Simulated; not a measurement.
Density of states of InP (P6_3mc, a = 4.170 Å, b = 4.170 Å, c = 6.844 Å, α = 90.00°, β = 90.00°, γ = 120.00°), in states per eV and primitive cell, averaged over bins of 0.5 eV. Method: DFT r2SCAN, scalar-relativistic, plane waves, PAW.

Settings: cutoff 500 eV, Γ-centred mesh 6×6×4 on the computed 4-atom cell, Gaussian smearing of 0.02 eV; no spin polarisation.

The cell is relaxed at this level. The states (both spins) are summed by tetrahedra on a 9×9×6 mesh at the self-consistent density. Energies are bin centres; the table starts no lower than −8 eV and ends at 6 eV, or lower where the solved bands end.

The gap is 1.10 eV at this level, with the zero inside it.

```
E − E_F (eV) total P 3p In 5p In 5s P 3s
       -6.20   3.10  1.49   0.20   1.31  0.07
       -5.70   1.78  0.86   0.14   0.64  0.12
       -5.20   1.14  0.56   0.09   0.36  0.12
       -4.70   0.69  0.34   0.06   0.18  0.09
       -4.20   1.15  0.63   0.30   0.13  0.07
       -3.70   1.82  1.07   0.54   0.12  0.06
       -3.20   2.56  1.61   0.75   0.11  0.06
       -2.70   3.06  2.08   0.81   0.09  0.04
       -2.20   4.17  3.01   0.98   0.07  0.04
       -1.70   2.96  2.26   0.59   0.03  0.02
       -1.20   1.27  1.05   0.19   0.01  0.00
       -0.70   0.30  0.26   0.03   0.00  0.00
       -0.20   0.00  0.00   0.00   0.00  0.00
        0.30   0.00  0.00   0.00   0.00  0.00
        0.80   0.01  0.00   0.00   0.00  0.00
        1.30   0.21  0.03   0.05   0.06  0.05
        1.80   2.08  0.37   0.62   0.58  0.35
        2.30   3.62  0.82   1.00   0.97  0.51
        2.80   1.70  0.48   0.44   0.43  0.16
        3.30   1.62  0.39   0.66   0.23  0.09
        3.80   3.60  0.83   1.60   0.42  0.20
        4.30   3.17  0.66   1.61   0.24  0.15
        4.80   2.76  0.49   1.48   0.11  0.10
        5.30   2.77  0.55   1.34   0.12  0.11
```

The columns after the total are the main Löwdin projections on the occupied valence shells of the potentials; 1 other is left out. The rest of the total lies in those, in shells that are empty in the free atom, which aren't projected, and between the atoms.

This wurtzite form isn't the usual stable structure of the compound.

Run times: 3 timed runs behind this needed 19 s to 3.6 min of wall time each, on one thread of AMD EPYC 7571 (where recorded). Of these: r2SCAN single point, 3.6 min. Launch command of the longest: `dft run input.yaml --threads 1 --pin off --max-ram 2560MiB --backend cpu --events-out ev --progress --plain --runs-dir out`. Some hosts were shared, so the times are rough. The program was a development build.
